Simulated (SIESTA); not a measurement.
A run of SIESTA 5.4.2 is set up as follows.

ZrO2.fdf

```
SystemName                      ZrO2
SystemLabel                     ZrO2
NumberOfSpecies                 2
NumberOfAtoms                   6
%block ChemicalSpeciesLabel
  1  40 Zr
  2   8 O
%endblock ChemicalSpeciesLabel

LatticeConstant                 1.0 Ang
%block LatticeVectors
     4.8677074977     0.0000000000     0.0000000000
     0.0000000000     4.8677074977     0.0000000000
     0.0000000000     0.0000000000     3.2587998175
%endblock LatticeVectors
AtomicCoordinatesFormat         Fractional
%block AtomicCoordinatesAndAtomicSpecies
     0.5000000000     0.5000000000     0.5000000000  1  Zr
     0.0000000000     0.0000000000     0.0000000000  1  Zr
     0.3055973300     0.6944026700     0.0000000000  2  O
     0.8055973300     0.8055973300     0.5000000000  2  O
     0.1944026700     0.1944026700     0.5000000000  2  O
     0.6944026700     0.3055973300     0.0000000000  2  O
%endblock AtomicCoordinatesAndAtomicSpecies

%block kgrid.MonkhorstPack
    6   0   0  0.0
    0   6   0  0.0
    0   0   8  0.0
%endblock kgrid.MonkhorstPack
XC.Functional                   GGA
XC.Authors                      PBEsol
PAO.BasisSize                   DZP
PAO.EnergyShift                 0.003 Ry
Mesh.Cutoff                     800 Ry
OccupationFunction              FD
ElectronicTemperature           0.05 eV
MaxSCFIterations                120
SCF.MustConverge                false
SCF.Mixer.Method                Pulay
SCF.Mixer.Weight                0.25
SCF.Mixer.History               8
SCF.DM.Tolerance                5.0e-05
SCF.H.Tolerance                 1.0e-03 eV
WriteForces                     true
Charge.Mulliken                 end
BandLinesScale                  ReciprocalLatticeVectors
%block BandLines
    1    0.000000   0.000000   0.000000  \Gamma
    7    0.000000   0.500000   0.000000  X
    7    0.500000   0.500000   0.000000  M
   10    0.000000   0.000000   0.000000  \Gamma
   11    0.000000   0.000000   0.500000  Z
    7    0.000000   0.500000   0.500000  R
    7    0.500000   0.500000   0.500000  A
   10    0.000000   0.000000   0.500000  Z
    1    0.000000   0.500000   0.000000  X
   11    0.000000   0.500000   0.500000  R
    1    0.500000   0.500000   0.000000  M
   11    0.500000   0.500000   0.500000  A
%endblock BandLines
%block PAO.Basis
  Zr 5
  n=4 0 2
    3.497 0.000
  n=5 0 2
    8.986 0.000
  n=4 1 2
    4.065 0.000
  n=5 1 1
    8.986
  n=4 2 2
    7.326 0.000
%endblock PAO.Basis
```

Potentials or basis: PseudoDojo 0.4 standard (PBEsol files), DZP (energy shift 0.003 Ry; two zetas on semicore shells).

Command:

```sh
$ siesta ZrO2.fdf > ZrO2.out 2>&1
```

Estimate the band gap along the path.

3.32 eV, indirect (least direct gap 3.34 eV).

What does it give for the band gap on the k mesh?

3.32 eV, indirect (least direct gap 3.34 eV).

Estimate the pressure.

2.6 GPa.

Stress tensor (GPa, compression positive):
```
2.18 0.00 0.00
0.00 2.18 0.00
0.00 0.00 3.38
```

Caveat: the basis of atomic orbitals isn't converged, which shifts pressures, moduli and gaps.

Timing: a run of the PBEsol band structure behind this (6 atoms in its input) took 7.4 min of wall time on one thread of Intel Xeon at 2.5 GHz (Skylake/Cascade Lake). The host was shared with other jobs.
